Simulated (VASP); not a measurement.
HfTaNO3:

```
Ta Hf O N
1.0
     3.52345    0.00000    0.00000
     0.00000    3.58959    0.00000
     0.00000    0.00000    5.29425
Ta Hf O N
1 1 3 1
Direct
  0.50000 0.50000 0.76067
  0.00000 0.00000 0.23807
  0.00000 0.50000 0.05921
  0.50000 0.00000 0.43836
  0.00000 0.50000 0.57461
  0.50000 0.00000 0.92908
```

The cell comes from a database or a generator and needn't be the stable form of this composition.

| Property | Result |
| --- | --- |
| Program | VASP 6.6.1 |
| Task | relaxation of cell and atoms |
| Functional | PBEsol |
| Potentials or basis | VASP PAW PBE potentials, release 64 (Ta_pv, Hf_pv, O, N) |
| Cutoff | 600 eV |
| k mesh | 8 × 8 × 4 |
| Occupations | gaussian, width 0.02 eV |
| Spin | no spin polarisation |

At the start: pressure -8.5 GPa; volume 11.16 Å³/atom.

**Question.** Where does the relaxation end?

**Answer.** Over 13 steps the energy falls by 12.0 meV/atom and the volume is 10.69 Å³/atom (-4.2 %); space group Pmm2 (No. 25, to 0.05 Å).

Step by step:
```csv
step,energy change (eV),largest force (eV/Å),pressure (GPa),volume (Å³)
1,0.0000,0.1324,-8.47,66.96
2,0.1278,0.8317,17.54,61.41
3,-0.0569,0.1910,-0.21,64.91
4,-0.0569,0.1954,-0.06,64.87
5,-0.0629,0.1904,0.00,64.70
6,-0.0668,0.2556,0.10,64.40
7,-0.0697,0.0989,0.01,64.33
8,-0.0702,0.1702,-0.05,64.27
9,-0.0712,0.1220,-0.04,64.23
10,-0.0718,0.0390,-0.03,64.17
11,-0.0720,0.0226,0.00,64.16
12,-0.0722,0.0443,0.13,64.12
13,-0.0723,0.0144,0.01,64.15
```

Final structure:
```
Ta Hf O N
1.0
     3.49503    0.00000    0.00000
     0.00000    3.54478    0.00000
     0.00000    0.00000    5.17753
Ta Hf O N
1 1 3 1
Direct
  0.50000 0.50000 0.76075
  0.00000 0.00000 0.23999
  0.00000 0.50000 0.05257
  0.50000 0.00000 0.44497
  0.00000 0.50000 0.56676
  0.50000 0.00000 0.93495
```

Caveat: the PAW data sets were made with another functional, which shifts forces and pressure a little.

The PBEsol cell relaxation behind this (6 atoms in its input) needed 4.9 min on 2 MPI ranks of AMD EPYC 9R45 (Zen 5). The command was `mpirun -np 2 vasp_std > vasp.out`. The host was shared with other jobs.
